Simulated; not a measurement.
As: one input, then a changed one

The cell is a measured one (Crystallography Open Database entry 9009651); the temperature and pressure of the measurement aren't taken into account, and nothing was relaxed.

First run: DFT, PBE, PAW with the program's default frozen-core files, fully relativistic files with spin-orbit coupling.

Command: `dft run input.yaml --threads 1 --pin off --max-ram 2048MiB --backend cpu --events-out ev --progress --plain --runs-dir out` The run took 86 s on 1 thread of Arm Neoverse V1 (shared host).

```yaml
crystal:
  lattice:
    - [1.8797494575, 1.0852738553, 3.48577]
    - [-1.8797494575, 1.0852738553, 3.48577]
    - [0.0, -2.1705477106, 3.48577]
  atoms:
    - { symbol: As, position: [0.22754, 0.22754, 0.22754] }
    - { symbol: As, position: [0.77246, 0.77246, 0.77246] }
kpoints:
  mp_grid: { grid: [13, 13, 13] }
  band_path:
    path:
      - [0.0, 0.0, 0.0]
      - [0.5, 0.5, 0.5]
      - [0.768709909, 0.231290091, 0.5]
      - [0.5, -0.231290091, 0.231290091]
      - [0.5, 0.0, 0.0]
      - [0.0, 0.0, 0.0]
      - [0.3656450455, -0.3656450455, 0.0]
      - [0.6343549545, 0.0, 0.3656450455]
      - [0.5, 0.0, 0.5]
    npoints: 5
scf:
  occupations: { method: fermi_dirac, width: 0.05 }
hamiltonian:
  xc: pbe
  pseudopotentials: { kind: paw_fr }
output:
  forces: true
  stress: true
  eigenvalues: true
  efg: { contact_densities: true }
magnetization:
  noncollinear: true
  spin_orbit: true
```

Result: converged; pressure 3.61 GPa; largest force 0.224 eV/Å; no gap on the k mesh; 8 SCF iterations.

The input is then changed:

```diff
@@ -8,5 +8,5 @@
     - { symbol: As, position: [0.77246, 0.77246, 0.77246] }
 kpoints:
-  mp_grid: { grid: [13, 13, 13] }
+  mp_grid: { grid: [9, 9, 9] }
   band_path:
     path:
@@ -22,5 +22,5 @@
     npoints: 5
 scf:
-  occupations: { method: fermi_dirac, width: 0.05 }
+  occupations: { method: fermi_dirac, width: 0.1 }
 hamiltonian:
   xc: pbe
@@ -31,4 +31,8 @@
   eigenvalues: true
   efg: { contact_densities: true }
+  write_density: true
+  write_potential: true
+  elf: true
+  volumetric_format: npy
 magnetization:
   noncollinear: true
```

Question: What does the second run give?

Answer: It converged; energy at zero smearing -4.1 meV/atom from the first run; pressure 3.55 GPa; largest force 0.218 eV/Å; no gap on the k mesh; 8 SCF iterations.
